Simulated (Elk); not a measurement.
# Sn (I4_1/amd) in Elk: further runs

The runs below take Sn through equation of state, with LDA.

Program: Elk 11.2.3 (patched build). These are calculated values, not measurements. Logs are shortened: lines on timing, memory, paths and dates and some standing lists are left out, and cuts for length are marked.

**1. The structure**

The structure is tetragonal, space group I4_1/amd (No. 141). Conventional cell: a = 5.880 Å, b = 5.880 Å, c = 3.199 Å, α = 90.00°, β = 90.00°, γ = 90.00°. Around Sn (site symmetry -4m2) lie 6 Sn at 3.05 to 3.20 Å.

**2. Equation of state, LDA, 25.99 Å³/atom (volume scaled by 0.94)**

The input, elk.in:

```
tasks
  0

xctype
  3

rgkmax
  10.0

gmaxvr
  20.0

lmaxapw
  10

lmaxo
  10

nrmtscf
  1.5

nxlo
  2

lorbcnd
  .true.

nempty
  8

epspot
  1e-06

epsengy
  1e-05

maxscl
  120

stype
  3

swidth
  0.001837466

tforce
  .true.

sppath
  './'

avec
  -5.44263941901 5.44263941901 2.96054701473
  5.44263941901 -5.44263941901 2.96054701473
  5.44263941901 5.44263941901 -2.96054701473

atoms
  1
  'Sn.in'
  2
  0.0000000000 0.0000000000 0.0000000000   0.000 0.000 0.000
  0.7500000000 0.2500000000 0.5000000000   0.000 0.000 0.000

ngridk
  9 9 9
```

The input, Sn.in:

```
 'Sn'                                       : spsymb
 'tin'                                      : spname
  -50.0000                                  : spzn
   216395.0922                              : spmass
  0.282843E-06    2.6000    49.2770    600    : rminsp, rmt, rmaxsp, nrmt
  17                                        : nstsp
   1   0   1   2.00000  T                   : nsp, lsp, ksp, occsp, spcore
   2   0   1   2.00000  T
   2   1   1   2.00000  T
   2   1   2   4.00000  T
   3   0   1   2.00000  T
   3   1   1   2.00000  T
   3   1   2   4.00000  T
   3   2   2   4.00000  T
   3   2   3   6.00000  T
   4   0   1   2.00000  T
   4   1   1   2.00000  F
   4   1   2   4.00000  F
   4   2   2   4.00000  F
   4   2   3   6.00000  F
   5   0   1   2.00000  F
   5   1   1   1.00000  F
   5   1   2   1.00000  F
   1                                        : apword
    0.1500   0  F                           : apwe0, apwdm, apwve
   0                                        : nlx
   5                                        : nlorb
   0   2                                    : lorbl, lorbord
    0.1500   0  F                           : lorbe0, lorbdm, lorbve
    0.1500   1  F
   1   2                                    : lorbl, lorbord
    0.1500   0  F                           : lorbe0, lorbdm, lorbve
    0.1500   1  F
   2   2                                    : lorbl, lorbord
    0.1500   0  F                           : lorbe0, lorbdm, lorbve
    0.1500   1  F
   1   2                                    : lorbl, lorbord
    0.1500   0  F                           : lorbe0, lorbdm, lorbve
   -3.1993   0  T
   2   2                                    : lorbl, lorbord
    0.1500   0  F                           : lorbe0, lorbdm, lorbve
   -0.9327   0  T
```

Potentials or basis: APW+lo converged.

Command:

```sh
$ OMP_NUM_THREADS=2 elk
```

INFO.OUT:

```text
┌─────────────────────────┐
│ Elk code version 11.2.3 │
└─────────────────────────┘

All units are atomic (Hartree, Bohr, etc.)

┌─────────────────────────────────────────────────┐
│ Ground-state run starting from atomic densities │
└─────────────────────────────────────────────────┘

Lattice vectors :
  -5.442639419       5.442639419       2.960547015
   5.442639419      -5.442639419       2.960547015
   5.442639419       5.442639419      -2.960547015

Reciprocal lattice vectors :
 -0.3789947837E-17  0.5772185904       1.061152766
  0.5772185904     -0.3789947837E-17   1.061152766
  0.5772185904      0.5772185904      0.2785492304E-16

Unit cell volume      :    350.7931297
Brillouin zone volume :   0.7071125185

Muffin-tin inner radius fraction :   0.1000000000E-01

Nuclei treated as point charges

Species : 1 (Sn)
 parameters loaded from : Sn.in
 name : tin
 nuclear charge    :   -50.00000000
 electronic charge :    50.00000000
 atomic mass :    216395.0922
 muffin-tin radius :    2.600000000
 number of radial points in muffin-tin :    897
 inner part over the whole radius :   0.9999503718E-02
 number on inner part of muffin-tin    :    646
 approximate nuclear radius :   0.8828114845E-04
 number of mesh points to nuclear radius :    336
 atomic positions (lattice), magnetic fields (Cartesian) :
  1 :   0.12500000  0.37500000  0.25000000    0.00000000  0.00000000  0.00000000
  2 :  -0.12500000 -0.37500000 -0.25000000    0.00000000  0.00000000  0.00000000

Total number of atoms per unit cell :    2
Total muffin-tin volume :    147.2443533
 ratio of muffin-tin to unit cell volume :   0.4197469699

Spin treatment :
 spin-unpolarised

Number of Bravais lattice symmetries :   16
Number of crystal symmetries         :   16
Crystal has inversion symmetry
Real symmetric eigensolver will be used

k-point grid :      9     9     9
k-point offset :    0.000000000       0.000000000       0.000000000
k-point set is reduced with full crystal symmetry group
Total number of k-points :       75

Muffin-tin radius times maximum |G+k| :    10.00000000
 using average radius
Maximum |G+k| for APW functions       :    3.846153846
Maximum (1/2)|G+k|²                   :    7.396449704
Maximum |G| for potential and density :    20.00000000
Constant for pseudocharge density :   13
 order of it for each species :   20
 order of it for pair densities of each species (exact exchange by exxq0 0: 24) :   19
Radial integration step length :    1

G-vector grid sizes :     54    54    54
Number of G-vectors :    47415

Maximum angular momentum used for
 APW functions            :   10
 outer part of muffin-tin :   10
 inner part of muffin-tin :    2

Total nuclear charge    :   -100.0000000
Total core charge       :    60.00000000
Total valence charge    :    40.00000000
Total excess charge     :    0.000000000
Total electronic charge :    100.0000000

Effective Wigner radius, rₛ :   0.9425856490

Number of empty states         :     16
Total number of valence states :     37
Total number of core states    :     60

Conduction state local-orbitals added automatically
Third-order local-orbitals added for an l without core states : F
Total number of local-orbitals :    308

Exchange-correlation functional :      3     0     0
 Perdew-Wang/Ceperley-Alder, Phys. Rev. B 45, 13244 (1992)
 gradient requirement :    0
 local density approximation (LDA)

Smearing type :    3
[... 16 lines left out ...]

Energies :
 Fermi                       :     0.13914443227289
 sum of occupied eigenvalues :     -7462.0167767348
 electron kinetic            :      12992.446301338
 core electron kinetic       :      12517.691421573
 Coulomb                     :     -25020.633077892
 Coulomb potential           :     -20023.728868814
 nuclear-nuclear             :     -1276.5394819136
 electron-nuclear            :     -27490.243228696
 Madelung                    :     -15008.768643485
 xc potential                :     -430.73420925896
 exchange                    :     -310.28275072604
 correlation                 :     -9.5771768627911
 electron entropic           :    -0.28241011664834E-03
 total energy                :     -12348.046986552

Density of states at Fermi energy :    26.73654107
 (states/Hartree/unit cell)

Estimated indirect band gap :   0.1287402828E-02
 from k-point 7 to k-point 25
Estimated direct band gap   :   0.1299664433E-01
 at k-point 53

Charges :
 core                        :    60.00000000
 valence                     :    40.00000000
 interstitial                :    3.670835750
 muffin-tins (core leakage)
  species : 1 (Sn)
   atom 1                    :    48.16458213     (  0.6927785011E-04)
   atom 2                    :    48.16458213     (  0.6927785011E-04)
 total in muffin-tins        :    96.32916425
 total calculated charge     :    99.99986205
 total charge                :    100.0000000
 error                       :   0.1379462838E-03

┌─────────────────┐
│ Loop number : 2 │
└─────────────────┘

Energies :
 Fermi                       :     0.14021110704483
 sum of occupied eigenvalues :     -7461.9546286918
 electron kinetic            :      12992.507638748
 core electron kinetic       :      12517.705760967
 Coulomb                     :     -25020.681498399
 Coulomb potential           :     -20023.720233307
 nuclear-nuclear             :     -1276.5394819136
 electron-nuclear            :     -27490.350163394
 Madelung                    :     -15008.821381746
 xc potential                :     -430.74203413277
 exchange                    :     -310.28497929359
 correlation                 :     -9.5772274302001
 electron entropic           :    -0.28230328139520E-03
 total energy                :     -12348.036348678

Density of states at Fermi energy :    26.72451283
 (states/Hartree/unit cell)

Estimated indirect band gap :   0.1307008215E-02
 from k-point 7 to k-point 25
Estimated direct band gap   :   0.1299737240E-01
 at k-point 53

Charges :
 core                        :    60.00000000
 valence                     :    40.00000000
 interstitial                :    3.670324242
 muffin-tins (core leakage)
  species : 1 (Sn)
   atom 1                    :    48.16483788     (  0.6924300878E-04)
   atom 2                    :    48.16483788     (  0.6924300878E-04)
 total in muffin-tins        :    96.32967576
 total calculated charge     :    99.99986212
 total charge                :    100.0000000
 error                       :   0.1378760463E-03

RMS change in Kohn-Sham potential (target) :   0.3765326963E-01 (  0.1000000000E-05)
Absolute change in total energy (target)   :   0.1063787406E-01 (  0.1000000000E-04)

[... 13 loops left out; their totals and residuals stand in TOTENERGY.OUT and RMSDVS.OUT ...]

┌──────────────────┐
│ Loop number : 16 │
└──────────────────┘

Energies :
 Fermi                       :     0.25995534337479
 sum of occupied eigenvalues :     -7452.2643492418
 electron kinetic            :      12995.430271092
 core electron kinetic       :      12518.534171409
 Coulomb                     :     -25023.000103732
 Coulomb potential           :     -20023.365588295
 nuclear-nuclear             :     -1276.5394819136
 electron-nuclear            :     -27495.546458254
 Madelung                    :     -15011.317309584
 xc potential                :     -424.32903203857
 exchange                    :     -310.39411598754
 correlation                 :     -9.5798101584739
 electron entropic           :    -0.27209070785057E-03
 total energy                :     -12347.544030877

Density of states at Fermi energy :    25.49470930
 (states/Hartree/unit cell)

Estimated indirect band gap :   0.2634167010E-02
 from k-point 7 to k-point 25
Estimated direct band gap   :   0.1310768571E-01
 at k-point 53

Charges :
 core                        :    60.00000000
 valence                     :    40.00000000
 interstitial                :    3.641370603
 muffin-tins (core leakage)
  species : 1 (Sn)
   atom 1                    :    48.17931470     (  0.6707571701E-04)
   atom 2                    :    48.17931470     (  0.6707571701E-04)
 total in muffin-tins        :    96.35862940
 total calculated charge     :    99.99986650
 total charge                :    100.0000000
 error                       :   0.1334977716E-03

RMS change in Kohn-Sham potential (target) :   0.3010267780E-08 (  0.1000000000E-05)
Absolute change in total energy (target)   :   0.2560158464E-05 (  0.1000000000E-04)

Convergence targets achieved

┌──────────────────┐
│ Loop number : 17 │
└──────────────────┘

Energies :
 Fermi                       :     0.25995534337417
 sum of occupied eigenvalues :     -7452.2643492369
 electron kinetic            :      12995.430271089
 core electron kinetic       :      12518.534171399
 Coulomb                     :     -25023.000103731
 Coulomb potential           :     -20023.365588299
 nuclear-nuclear             :     -1276.5394819136
 electron-nuclear            :     -27495.546458251
 Madelung                    :     -15011.317309581
 xc potential                :     -424.32903202684
 exchange                    :     -310.39411598749
 correlation                 :     -9.5798101584637
 electron entropic           :    -0.27209070637208E-03
 total energy                :     -12347.544030878

Density of states at Fermi energy :    25.49470910
 (states/Hartree/unit cell)

Estimated indirect band gap :   0.2634167069E-02
 from k-point 7 to k-point 25
Estimated direct band gap   :   0.1310768573E-01
 at k-point 53

Charges :
 core                        :    60.00000000
 valence                     :    40.00000000
 interstitial                :    3.641370604
 muffin-tins (core leakage)
  species : 1 (Sn)
   atom 1                    :    48.17931470     (  0.6707571671E-04)
   atom 2                    :    48.17931470     (  0.6707571671E-04)
 total in muffin-tins        :    96.35862940
 total calculated charge     :    99.99986650
 total charge                :    100.0000000
 error                       :   0.1334977711E-03

┌──────────────────────────────┐
│ Self-consistent loop stopped │
└──────────────────────────────┘

Wrote STATE.OUT

Forces :
 species :    1 (Sn)
  atom :    1
   Hellmann-Feynman          :    -0.00000000    0.00000000   -0.00000000
   IBS                       :     0.00000000   -0.00000000    0.00000000
   total force               :    -0.00000000    0.00000000    0.00000000
   total magnitude           :     0.00000000
  atom :    2
   Hellmann-Feynman          :    -0.00000000    0.00000000   -0.00000000
   IBS                       :     0.00000000   -0.00000000    0.00000000
   total force               :     0.00000000    0.00000000   -0.00000000
   total magnitude           :     0.00000000
```

It took 2.3 min on 2 threads of Arm Neoverse V1, shared host; peak memory 0.28 GiB.

Results:

| Property | Result |
| --- | --- |
| Free energy | -335993.7898 eV |
| Band gap on the k mesh | none (metal or under the smearing width) |
| Density of states at the Fermi level | 0.94 states/eV per cell |

**3. Equation of state, LDA, 26.54 Å³/atom (volume scaled by 0.96)**

Changes to elk.in since step 2:

```diff
@@ -52,5 +52,5 @@
 avec
-  -5.44263941901 5.44263941901 2.96054701473
-  5.44263941901 -5.44263941901 2.96054701473
-  5.44263941901 5.44263941901 -2.96054701473
+  -5.48096912838 5.48096912838 2.98139662422
+  5.48096912838 -5.48096912838 2.98139662422
+  5.48096912838 5.48096912838 -2.98139662422
```

Sn.in is that of step 2.

Potentials or basis: APW+lo converged.

Command:

```sh
$ OMP_NUM_THREADS=2 elk
```

Run time: 2.3 min. Hardware: 2 threads of Arm Neoverse V1, shared host; peak memory 0.28 GiB.

Results (log left out):

```yaml
Free_energy: -335993.7887 eV
Band_gap_on_the_k_mesh: none (metal or under the smearing width)
Density_of_states_at_the_Fermi_level: 0.94 states/eV per cell
```

**4. Equation of state, LDA, 27.10 Å³/atom (volume scaled by 0.98)**

Changes to elk.in since step 3:

```diff
@@ -52,5 +52,5 @@
 avec
-  -5.48096912838 5.48096912838 2.98139662422
-  5.48096912838 -5.48096912838 2.98139662422
-  5.48096912838 5.48096912838 -2.98139662422
+  -5.51877011014 5.51877011014 3.00195863006
+  5.51877011014 -5.51877011014 3.00195863006
+  5.51877011014 5.51877011014 -3.00195863006
```

Sn.in is that of step 3.

Command:

```sh
$ OMP_NUM_THREADS=2 elk
```

Wall time 2.3 min (2 threads of Arm Neoverse V1, shared host); peak memory 0.28 GiB.

The run converged. Its results:

| Quantity | Value |
| --- | --- |
| Free energy | -335993.7795 eV |
| Band gap on the k mesh | none (metal or under the smearing width) |
| Density of states at the Fermi level | 0.91 states/eV per cell |

**5. Equation of state, LDA, 27.65 Å³/atom**

Changes to elk.in since step 4:

```diff
@@ -52,5 +52,5 @@
 avec
-  -5.51877011014 5.51877011014 3.00195863006
-  5.51877011014 -5.51877011014 3.00195863006
-  5.51877011014 5.51877011014 -3.00195863006
+  -5.55606022845 5.55606022845 3.02224274959
+  5.55606022845 -5.55606022845 3.02224274959
+  5.55606022845 5.55606022845 -3.02224274959
```

Sn.in is that of step 4.

Command:

```sh
$ OMP_NUM_THREADS=2 elk
```

Run time: 2.4 min. Hardware: 2 threads of Arm Neoverse V1, shared host; peak memory 0.29 GiB.

Results (log left out):

| Property | Result |
| --- | --- |
| Free energy | -335993.7631 eV |
| Band gap on the k mesh | none (metal or under the smearing width) |
| Density of states at the Fermi level | 0.88 states/eV per cell |

**6. Equation of state, LDA, 28.20 Å³/atom (volume scaled by 1.02)**

Changes to elk.in since step 5:

```diff
@@ -52,5 +52,5 @@
 avec
-  -5.55606022845 5.55606022845 3.02224274959
-  5.55606022845 -5.55606022845 3.02224274959
-  5.55606022845 5.55606022845 -3.02224274959
+  -5.59285640164 5.59285640164 3.04225818560
+  5.59285640164 -5.59285640164 3.04225818560
+  5.59285640164 5.59285640164 -3.04225818560
```

Sn.in is that of step 5.

Potentials or basis: APW+lo converged.

Command:

```sh
$ OMP_NUM_THREADS=2 elk
```

Run time: 2.4 min. Hardware: 2 threads of Arm Neoverse V1, shared host; peak memory 0.29 GiB.

Results (log left out):

```
Free energy                          : -335993.7405 eV
Band gap on the k mesh               : none (metal or under the smearing width)
Density of states at the Fermi level : 0.85 states/eV per cell
```

**7. Equation of state, LDA, 28.76 Å³/atom (volume scaled by 1.04)**

Changes to elk.in since step 6:

```diff
@@ -52,5 +52,5 @@
 avec
-  -5.59285640164 5.59285640164 3.04225818560
-  5.59285640164 -5.59285640164 3.04225818560
-  5.59285640164 5.59285640164 -3.04225818560
+  -5.62917466857 5.62917466857 3.06201366237
+  5.62917466857 -5.62917466857 3.06201366237
+  5.62917466857 5.62917466857 -3.06201366237
```

Sn.in is that of step 6.

Command:

```sh
$ OMP_NUM_THREADS=2 elk
```

Run time: 2.6 min. Hardware: 2 threads of Arm Neoverse V1, shared host; peak memory 0.29 GiB.

Results (log left out):

```yaml
Free_energy: -335993.7121 eV
Band_gap_on_the_k_mesh: none (metal or under the smearing width)
Density_of_states_at_the_Fermi_level: 0.84 states/eV per cell
```

**8. Equation of state, LDA, 29.31 Å³/atom (volume scaled by 1.06)**

Changes to elk.in since step 7:

```diff
@@ -52,5 +52,5 @@
 avec
-  -5.62917466857 5.62917466857 3.06201366237
-  5.62917466857 -5.62917466857 3.06201366237
-  5.62917466857 5.62917466857 -3.06201366237
+  -5.66503025099 5.66503025099 3.08151745994
+  5.66503025099 -5.66503025099 3.08151745994
+  5.66503025099 5.66503025099 -3.08151745994
```

Sn.in is that of step 7.

Command:

```sh
$ OMP_NUM_THREADS=2 elk
```

Run time: 2.7 min. Hardware: 2 threads of Arm Neoverse V1, shared host; peak memory 0.3 GiB.

It converged, with:

```
Free energy                          : -335993.6788 eV
Band gap on the k mesh               : none (metal or under the smearing width)
Density of states at the Fermi level : 0.83 states/eV per cell
```

**9. Equation of state, LDA**

Potentials or basis: APW+lo converged.

This step only gathers the single runs of the series.

Results:

```
Equilibrium volume                        : 26.19 Å³/atom
Bulk modulus at fixed shape and positions : 59 GPa
Pressure derivative of the bulk modulus   : 4.6
```

Energy against volume, from the lowest point:
```
volume (Å³/atom)  energy (meV/atom)
          25.991               0.00
          26.544               0.58
          27.097               5.17
          27.650              13.33
          28.203              24.67
          28.756              38.85
          29.309              55.48
```

Caveat: the cell was scaled at fixed shape and fractional positions, which overstates the stiffness of a crystal with free parameters, most of all of layers and chains.
